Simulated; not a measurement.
Take a crystal in which Cd has been replaced by Hg on all its sites, with the cell rescaled by a rough guess (in some cases also distorted within its space group) and nothing relaxed:

```
Hg F
1.0
     0.00000    2.61646    2.61646
     2.61646    0.00000    2.61646
     2.61646    2.61646    0.00000
Hg F
1 2
Direct
  0.00000 0.00000 0.00000
  0.25000 0.25000 0.25000
  0.75000 0.75000 0.75000
```

Computed with DFT PBEsol, scalar-relativistic, plane waves, PAW.

Plane waves to 420 eV, a k mesh through Γ of 10×10×10 on the computed 3-atom cell and Gaussian smearing (0.02 eV); no spin polarisation.

Task: Will this cell want to expand or contract, and how hard?

Result: The pressure is 26.5 GPa (positive in compression), so the cell would expand.

Task: Is it a metal on this mesh?

Result: No: the gap is 0.77 eV, the least direct gap 0.77 eV.

Task: What is its energy against the elements in their standard states?

Result: -1.253 eV/atom at this unrelaxed geometry, with the elements in the same functional.

Spin-orbit coupling is left out, which matters for the bands of heavy elements.

Cost: 3 timed runs behind this needed 1.4 to 7.3 s of wall time each, on 1 to 4 threads (processor not recorded). Among them: PBEsol single point, 7.3 s on one thread. Launch command of the longest: `dft run input.yaml --threads 1 --pin off --max-ram 1331MiB --backend cpu --events-out ev --progress --plain --runs-dir out`. The program was a development build.
